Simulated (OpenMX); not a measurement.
Crystal: MgRh.

```xyz
2
Lattice="3.0992 0.0000 0.0000 0.0000 3.0992 0.0000 0.0000 0.0000 3.0992" Properties=species:S:1:pos:R:3 pbc="T T T"
Rh    1.5496    1.5496    1.5496
Mg    0.0000    0.0000    0.0000
```

| Property | Result |
| --- | --- |
| Program | OpenMX 3.8.5 |
| Task | single point |
| Functional | PBE |
| Potentials or basis | OpenMX 2013 PBE set, Rh7.0-s3p2d2, Mg7.0-s3p2d1, grid cutoff 500 Ry |
| k mesh | 9 × 9 × 9 |
| Occupations | fermi-dirac, width 0.05 eV |
| Spin | no spin polarisation |

On this cell: pressure 5.6 GPa; largest force zero by symmetry; band gap on the k mesh none (metal or under the smearing width).

The same run follows on a disturbed copy (atoms moved at random, drawn with an rms of 0.05 Å):

```
Rh Mg
1.0
     3.09920    0.00000    0.00000
     0.00000    3.09920    0.00000
     0.00000    0.00000    3.09920
Rh Mg
1 1
Direct
  0.49260 0.53050 0.50730
  0.00880 0.01840 0.99993
```

**Question.** What does the disturbed cell give?

**Answer.** The energy (extrapolated to zero smearing) moves by +6.3 meV/atom; pressure 5.8 GPa; largest force 0.398 eV/Å; band gap on the k mesh none (metal or under the smearing width).

Forces in eV/Å, atoms in the order of the input:
```
Rh   0.296 -0.228 -0.137
Mg  -0.274  0.230  0.133
```

The forces don't sum to zero, so they hold noise of the program's grid.

Caveats: the basis of atomic orbitals isn't converged, which shifts pressures, moduli and gaps.

Two timed runs behind this (PBE single point; inputs of 2 atoms) took 1.9 min of wall time each, on one thread of Arm Neoverse V1. Launch command: `openmx MgRh.dat -nt 1 > MgRh.std`. The hosts were shared with other jobs, which can slow a run.
